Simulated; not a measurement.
InBi under changes of volume

One of the cells (29.752 Å³/atom); the others are scaled copies at fixed shape and fractional positions:

```xyz
4
Lattice="4.9589 0.0000 0.0000 0.0000 4.9589 0.0000 0.0000 0.0000 4.8396" Properties=species:S:1:pos:R:3 pbc="T T T"
Bi    2.4794    0.0000    2.9434
Bi    0.0000    2.4794    1.8962
In    2.4794    2.4794    0.0000
In    0.0000    0.0000    0.0000
```

| Quantity | Value |
| --- | --- |
| Program | unnamed code |
| Functional | PBE |
| Potentials or basis | PseudoDojo standard (PBE files) |
| Cutoff | 952 eV |
| Density cutoff | 3810 eV |
| k mesh | 6 × 6 × 6 |
| Occupations | fermi-dirac, width 0.05 eV |
| Spin | no spin polarisation |

```tsv
volume (Å³/atom)	energy over the lowest point (meV/atom)	pressure (GPa)	largest force (eV/Å)
27.967	47.64	5.6	0.351
28.562	29.43	4.2	0.271
29.157	?	?	?
29.752	6.99	1.9	0.131
30.347	1.78	0.9	0.070
30.942	0.00	0.1	0.014
31.537	1.29	-0.7	0.037
```

**Question.** What does the run at 29.157 Å³/atom give?

**Answer.** Energy over the lowest point 16.06 meV/atom; pressure 3.0 GPa; largest force 0.198 eV/Å.

Worked out: A Birch-Murnaghan fit of order 3 (a polynomial in V^(-2/3)) to the other rows has its minimum at 30.98 Å³/atom with B0 = V·E''(V) = 43 GPa and B' = 4.9 at fixed shape and positions, which overstates the stiffness. It gives 16.05 meV/atom at 29.157 Å³/atom, against the run's 16.06, and -dE/dV = 3.0 GPa, against 3.0.

Energies are extrapolated to zero smearing.

Time and hardware: 7 timed runs behind this (PBE single point; inputs of 4 atoms) took 28 to 44 s of wall time each (median 32 s), on 2 threads of AMD EPYC (Zen 3). Launch command: `dft run input.yaml --threads 2 --pin off --max-ram 5120MiB --backend cpu --events-out ev --progress --plain --runs-dir out`. The hosts were shared, so the times are rough. The program was a development build.
